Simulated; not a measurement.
The system is Ti2SnC.

```
Sn Ti C
1.0
     3.17017    0.00000    0.00000
    -1.58509    2.74545    0.00000
     0.00000    0.00000   13.69520
Sn Ti C
2 4 2
Direct
  0.66667 0.33333 0.25000
  0.33333 0.66667 0.75000
  0.66667 0.33333 0.91866
  0.66667 0.33333 0.58134
  0.33333 0.66667 0.41866
  0.33333 0.66667 0.08134
  0.00000 0.00000 0.50000
  0.00000 0.00000 0.00000
```

The cell comes from a database or a generator and needn't be the stable form of this composition.

```yaml
Program: an electronic-structure code
Task: single point
Functional: PBEsol
Potentials_or_basis: built-in PAW
Cutoff: "420 eV (not typed: the program's choice for these potentials)"
k_mesh: 10 × 10 × 2
Occupations: fermi-dirac, width 0.05 eV
Spin: no spin polarisation
```

On this cell: pressure -4.0 GPa; largest force 0.226 eV/Å; band gap on the k mesh none (metal or under the smearing width).

The same run follows on a disturbed copy (atoms moved at random, drawn with an rms of 0.05 Å):

```
Sn Ti C
1.0
     3.17017    0.00000    0.00000
    -1.58509    2.74545    0.00000
     0.00000    0.00000   13.69520
Sn Ti C
2 4 2
Direct
  0.66754 0.33177 0.25256
  0.34900 0.66744 0.75255
  0.66915 0.32826 0.91811
  0.66255 0.31131 0.58207
  0.32814 0.65487 0.41879
  0.31967 0.65631 0.08036
  0.99752 0.00514 0.49990
  0.99694 0.00267 0.00197
```

Problem. What does the disturbed cell give?

Solution. The energy (extrapolated to zero smearing) moves by +8.8 meV/atom; pressure -3.8 GPa; largest force 0.923 eV/Å; band gap on the k mesh none (metal or under the smearing width).

Forces in eV/Å, atoms in the order of the input:
```
Sn  -0.040 -0.036 -0.340
Sn  -0.081 -0.062 -0.312
Ti  -0.213  0.132  0.558
Ti  -0.283  0.570 -0.173
Ti  -0.097  0.332  0.364
Ti   0.168  0.298  0.240
C    0.417 -0.819  0.092
C    0.130 -0.415 -0.429
```

Stress tensor (GPa, compression positive):
```
-4.25 -0.14  0.22
-0.14 -4.12  0.41
 0.22  0.41 -2.90
```

Caveats: the PAW data sets come from PBE, with cores solved anew for the run's functional, which leaves a small shift of forces and pressure.

Of two timed runs behind this (PBEsol single point; inputs of 8 atoms), the shorter took 2.9 s of wall time and the longer 14 s, on 4 threads of AMD EPYC 7R13 (Zen 3). Launch command: `dft run input.yaml --threads 4 --pin off --max-ram 11264MiB --backend cpu --events-out ev --progress --plain --runs-dir out`. The hosts were shared, so the times are rough. The program was a development build.
